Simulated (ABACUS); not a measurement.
Crystal: TiP.

```xyz
4
Lattice="4.2339 0.0000 0.0000 -2.1170 3.6667 0.0000 0.0000 0.0000 4.8709" Properties=species:S:1:pos:R:3 pbc="T T T"
Ti    0.0000    2.4444    1.2177
Ti    2.1170    1.2222    3.6532
P     2.1170    1.2222    1.2177
P     0.0000    2.4444    3.6532
```

The cell comes from a database or a generator and needn't be the stable form of this composition.

| Quantity | Value |
| --- | --- |
| Program | ABACUS 3.10.1 |
| Task | single point |
| Functional | PBEsol |
| Potentials or basis | PseudoDojo NC SR 0.4.1 PBEsol standard |
| Cutoff | 1143 eV |
| Density cutoff | 4572 eV |
| Basis | plane waves |
| k mesh | 7 × 7 × 6 |
| Occupations | fermi-dirac, width 0.05 eV |
| Spin | no spin polarisation |

On this cell: pressure -3.6 GPa; largest force under 0.003 eV/Å; band gap on the k mesh none (metal or under the smearing width).

The same run follows on a disturbed copy (atoms moved at random, drawn with an rms of 0.05 Å):

```
CELL_PARAMETERS angstrom
4.23391 0.00000 0.00000
-2.11696 3.66667 0.00000
0.00000 0.00000 4.87092
ATOMIC_POSITIONS crystal
Ti 0.33613 0.66988 0.23484
Ti 0.66454 0.33241 0.74728
P 0.67269 0.34385 0.25306
P 0.32375 0.66626 0.75241
```

Question: What changes?

Answer: The energy (extrapolated to zero smearing) moves by +15.7 meV/atom; pressure -3.3 GPa; largest force 1.063 eV/Å; band gap on the k mesh none (metal or under the smearing width).

Forces in eV/Å, atoms in the order of the input:
```
Ti  -0.089  0.147  1.049
Ti  -0.204  0.080  0.497
P   -0.035 -0.274 -0.546
P    0.329  0.047 -1.000
```

Stress tensor (GPa, compression positive):
```
-2.50  0.74  0.06
 0.74 -3.75 -0.09
 0.06 -0.09 -3.51
```

Caveats: there are fewer bands than atomic start orbitals, so a level may be missed at k points of high symmetry.

Of two timed runs behind this (PBEsol single point; inputs of 4 atoms), the shorter took 22 s of wall time and the longer 1.7 min, on 4 MPI ranks of Intel Xeon 6975P-C (Granite Rapids). Launch command: `OMP_NUM_THREADS=1 mpirun -np 4 abacus > log`. The hosts were shared, so the times are rough.
